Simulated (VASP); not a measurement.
**Cu3Pd: single point with PBEsol**

Cu3Pd:

```
Pd Cu
1.0
     3.69700    0.00000    0.00000
     0.00000    3.69700    0.00000
     0.00000    0.00000    3.65900
Pd Cu
1 3
Direct
  0.00000 0.00000 0.00000
  0.50000 0.50000 0.00000
  0.50000 0.00000 0.50000
  0.00000 0.50000 0.50000
```

```
Program             : VASP 6.6.1
Task                : single point
Functional          : PBEsol
Potentials or basis : VASP PAW PBE potentials, release 64 (Pd, Cu)
Cutoff              : 520 eV
k mesh              : 7 × 7 × 7
Occupations         : fermi-dirac, width 0.05 eV
Spin                : no spin polarisation
```

* Pressure: -3.5 GPa
* Band gap on the k mesh: none (metal or under the smearing width)

Stress tensor (GPa, compression positive):
```
-3.63  0.00  0.00
 0.00 -3.63  0.00
 0.00  0.00 -3.19
```

Levels at points of the mesh, in eV from the Fermi level:
```
           k point  band 18  band 19  band 20  band 21  band 22  band 23  band 24  band 25
(0.00, 0.00, 0.00)    -0.84    -0.44    -0.40    -0.40     1.98     1.98     2.19     8.19
```

It took 40 s on 1 thread of Intel(R) Xeon(R) Platinum 8488C (Sapphire Rapids), with other jobs on the host, peak memory 0.19 GiB.

Caveat: the PAW data sets were made with another functional, which shifts forces and pressure a little.
